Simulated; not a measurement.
**NbRu$_{3}$: enthalpy against pressure**

NbRu$_{3}$, Pm-3m, a = 3.851 Å. The structure is a COD entry; whether it is the stable form wasn't checked. The program: PBEsol, PAW, 420 eV, Γ-centred 12×12×12 mesh on 4 atoms, Gaussian smearing 0.10 eV; no spin polarisation. Cell and atoms are relaxed at each pressure, and no other structure is tried, so the rows at high pressure may lie past a change of phase. y is the enthalpy over the state at zero pressure; there V0 = 14.279 Å³/atom. The pressures are the targets, met within 0.02 GPa.

| P (GPa) | y (eV/atom) |
| --- | --- |
| -3.0 | -0.2687 |
| 0.0 | 0.0000 |
| 3.0 | 0.2660 |
| 8.0 | 0.7037 |
| 15.0 | 1.3055 |
| 30.0 | ? |
| 60.0 | 4.9366 |

Problem. Fit y = c1 P + c2 P² + c3 P³ to the other rows, say what c1 and c2 mean, and predict the missing value.

Solution. Least squares on the rows shown. y = 0.089105 P − 0.00014635 P² + 5.4235×10⁻⁷ P³. Since dH/dP = V, c1 is V0: 0.089105 eV/GPa × 160.2 = 14.275 Å³ against 14.279; c2 = −V0/(2B0) gives B0 = 304 GPa, where a Birch–Murnaghan fit to the volumes of the same runs (not shown) gives 295 GPa. At P = 30.0 the fit asked for gives 2.5561 eV/atom. The run gave 2.5574 eV/atom, so the fit is 0.0013 eV/atom too low, 0.025 % of the span of the series, against an rms of 0.00004 eV/atom on the fitted rows. With a term in P⁴ added, a fit to the same known rows predicts 2.5574 eV/atom, so most of the miss is curvature that the known rows already hold.

Run times: 7 of the runs behind this (inputs of 4 atoms) took 35 to 54 s of wall time each (median 41 s), on one thread of Arm Neoverse V1 or Arm Neoverse V2. Among them: PBEsol cell relaxation, 43 s. Launch command: `dft run input.yaml --threads 1 --pin off --max-ram 2560MiB --backend cpu --events-out ev --progress --plain --runs-dir out`. The hosts were shared, and the program was a development build.
